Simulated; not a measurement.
Density of states of Sc$_{3}$AlC (Pm-3m, a = 4.502 Å, b = 4.502 Å, c = 4.502 Å, α = 90.00°, β = 90.00°, γ = 90.00°), in states per eV and primitive cell, averaged over bins of 0.4 eV. Level of theory: DFT r2SCAN, scalar-relativistic, plane waves, PAW.

Cutoff 500 eV; k points 8×8×8 on the computed 5-atom cell (Γ-centred); Gaussian smearing, width 0.10 eV; no spin polarisation.

The cell is relaxed at this level. The states (both spins) are summed by tetrahedra on a 12×12×12 mesh at the self-consistent density. Energies are bin centres; the table starts no lower than −8 eV and ends at 6 eV, or lower where the solved bands end.

It is a metal at this level.

| E − E_F (eV) | total | Sc 3d | Al 3p | C 2p | Sc 4s | Al 3s |
| --- | --- | --- | --- | --- | --- | --- |
| -5.95 | 0.34 | 0.07 | 0.00 | 0.00 | 0.12 | 0.12 |
| -5.55 | 1.44 | 0.17 | 0.03 | 0.07 | 0.47 | 0.62 |
| -5.15 | 1.64 | 0.19 | 0.07 | 0.11 | 0.40 | 0.78 |
| -4.75 | 1.29 | 0.26 | 0.08 | 0.08 | 0.16 | 0.68 |
| -4.35 | 0.29 | 0.11 | 0.01 | 0.01 | 0.01 | 0.15 |
| -3.95 | 0.25 | 0.08 | 0.02 | 0.11 | 0.03 | 0.00 |
| -3.55 | 2.56 | 0.79 | 0.27 | 1.06 | 0.28 | 0.07 |
| -3.15 | 2.77 | 0.81 | 0.38 | 1.08 | 0.27 | 0.10 |
| -2.75 | 2.68 | 0.81 | 0.39 | 1.04 | 0.24 | 0.09 |
| -2.35 | 2.17 | 0.70 | 0.18 | 1.02 | 0.11 | 0.07 |
| -1.95 | 2.52 | 0.81 | 0.16 | 1.32 | 0.08 | 0.03 |
| -1.55 | 4.65 | 1.53 | 0.77 | 1.92 | 0.20 | 0.05 |
| -1.15 | 4.14 | 1.46 | 1.78 | 0.58 | 0.15 | 0.04 |
| -0.75 | 4.58 | 2.24 | 1.85 | 0.25 | 0.07 | 0.02 |
| -0.35 | 3.53 | 2.32 | 0.97 | 0.11 | 0.04 | 0.01 |
| 0.05 | 0.54 | 0.47 | 0.04 | 0.00 | 0.01 | 0.00 |
| 0.45 | 1.52 | 1.41 | 0.02 | 0.02 | 0.02 | 0.00 |
| 0.85 | 2.65 | 2.46 | 0.01 | 0.04 | 0.02 | 0.00 |
| 1.25 | 2.74 | 2.51 | 0.02 | 0.04 | 0.03 | 0.00 |
| 1.65 | 4.37 | 3.72 | 0.09 | 0.11 | 0.18 | 0.01 |
| 2.05 | 9.01 | 7.69 | 0.35 | 0.25 | 0.31 | 0.09 |
| 2.45 | 3.58 | 2.76 | 0.27 | 0.15 | 0.26 | 0.02 |
| 2.85 | 3.62 | 3.27 | 0.08 | 0.07 | 0.07 | 0.02 |
| 3.25 | 9.81 | 8.94 | 0.17 | 0.07 | 0.16 | 0.08 |
| 3.65 | 2.58 | 2.20 | 0.13 | 0.04 | 0.02 | 0.10 |
| 4.05 | 3.33 | 2.60 | 0.16 | 0.15 | 0.07 | 0.25 |

The columns after the total are the main Löwdin projections on the occupied valence shells of the potentials; 3 others are left out. The rest of the total lies in those, in shells that are empty in the free atom, which aren't projected, and between the atoms.

Whether Sc3AlC exists in this form wasn't checked.

Cost: 3 timed runs behind this needed 4.1 s to 2.9 min of wall time each, on one thread (processor not recorded). For example: r2SCAN single point, 2.9 min. Launch command of the longest: `dft run input.yaml --threads 1 --pin off --max-ram 2560MiB --backend cpu --events-out ev --progress --plain --runs-dir out`. The program was a development build.
